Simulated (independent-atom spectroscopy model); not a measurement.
# X-ray fluorescence of V₂CoO₆

Material: V₂CoO₆, density 4.262 g/cm³ (from a cell in the Crystallography Open Database). Calculated with the Sherman equation for a thick sample under monochromatic light: primary fluorescence only, ideal detector. Only a fixed set of main lines is modelled (Kα, Kβ; from Sc Lℓ, Lη, Lα, Lβ1-4,6,15, Lγ1-3; from Gd Mα and Mβ, which are rough), and Siegbahn partners within 80 eV are merged at their weighted mean. Lines under 1 keV or 0.3 % are left out.

Conditions: 30 keV photons, incidence 90°, take-off 30° from the surface.

| energy (keV) | assignment | relative intensity | depth (μm) |
| --- | --- | --- | --- |
| 4.950 | V Kα1,2 | 100.0 | 12 |
| 5.427 | V Kβ1,3 | 16.9 | 16 |
| 6.925 | Co Kα1,2 | 88.4 | 7.7 |
| 7.649 | Co Kβ1,3 | 15.5 | 10 |

The depth is the 1/e sampling depth of each line in this geometry.

No peak is listed for O: its lines are not excited, lie outside the range or fall under the cut.
